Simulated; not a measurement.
Crystal: HfO2.

```
CELL_PARAMETERS angstrom
0.00000 2.55750 2.55750
2.55750 0.00000 2.55750
2.55750 2.55750 0.00000
ATOMIC_POSITIONS crystal
Hf 0.00000 0.00000 0.00000
O 0.75000 0.75000 0.75000
O 0.25000 0.25000 0.25000
```

Measurements of this composition are mostly on another form, of space group No. 14.

Base run:

| Quantity | Value |
| --- | --- |
| Program | unnamed code |
| Functional | r2SCAN |
| Potentials or basis | all-electron LAPW, scalar-relativistic |
| Cutoff | 343 eV (chosen from the basis error) |
| Basis error allowed | 0.002 eV/atom |
| k mesh | 9 × 9 × 9 |
| Occupations | fermi-dirac, width 0.05 eV |
| Spin | no spin polarisation |

Its results: band gap on the k mesh 4.31 eV, indirect (least direct gap 4.42 eV); pressure -8.5 GPa.

Problem. The run is repeated on the same cell with these changes: functional from r2SCAN to LDA. What comes out?

Solution. Band gap on the k mesh 3.61 eV, indirect (least direct gap 3.73 eV); pressure -16.5 GPa.

r2SCAN gives the wider gap, since meta-GGAs in the generalised Kohn-Sham scheme recover part of the derivative discontinuity.

Caveats: spin-orbit coupling is left out, which moves the levels of the heavy elements; the mesh misses the band edges, which the band path finds closer together.

Wall times with 3 atoms in the input: LDA band structure, 13 s; r2SCAN band structure, 15 s. They ran on 2 threads of Arm Neoverse V1. Launch command: `dft run input.yaml --threads 2 --pin off --max-ram 6144MiB --backend cpu --events-out ev --progress --plain --runs-dir out`. This isn't a like-for-like benchmark. The hosts were shared, and the program was a development build.
